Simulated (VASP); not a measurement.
Crystal: TiS3.

```
CELL_PARAMETERS angstrom
4.94760 0.00000 0.00000
0.00000 3.37870 0.00000
-1.15954 0.00000 8.67071
ATOMIC_POSITIONS crystal
Ti 0.71280 0.75000 0.84900
Ti 0.28720 0.25000 0.15100
S 0.11170 0.75000 0.32700
S 0.88830 0.25000 0.67300
S 0.23990 0.75000 0.94860
S 0.76010 0.25000 0.05140
S 0.53860 0.75000 0.32360
S 0.46140 0.25000 0.67640
```

Base run:

| Property | Result |
| --- | --- |
| Program | VASP 6.6.1 |
| Functional | LDA |
| Potentials or basis | VASP PAW LDA potentials, release 64 (Ti_sv, S) |
| Cutoff | 520 eV |
| k mesh | 5 × 6 × 3 |
| Occupations | fermi-dirac, width 0.05 eV |
| Spin | no spin polarisation |
| Hubbard terms | Ti d U = 6 eV |

Its results: band gap on the k mesh 0.74 eV, indirect (least direct gap 0.76 eV); pressure -0.8 GPa; largest force 0.970 eV/Å.

**Question.** After a change of settings the same cell gave: band gap on the k mesh 0.75 eV, indirect (least direct gap 0.94 eV); pressure 0.8 GPa; largest force 0.850 eV/Å. Which change was it?
A. hubbard terms from Ti d U = 6 eV to none
B. hubbard terms from Ti d U = 6 eV to Ti d U = 8 eV
C. hubbard terms from Ti d U = 6 eV to Ti d U = 3 eV

**Answer.** B.

Caveats: an odd mesh through Γ misses points on the zone boundary, where band edges often lie.

Wall-clock times with 8 atoms in the input: LDA+U single point (6 runs), 3.4 to 4 min each; LDA single point, 3.9 min. They ran on one MPI rank of Intel Xeon 6975P-C (Granite Rapids). Launch command: `mpirun -np 1 vasp_std > vasp.out`. Each time covers all that its run computed. The hosts were shared, so the times are rough.
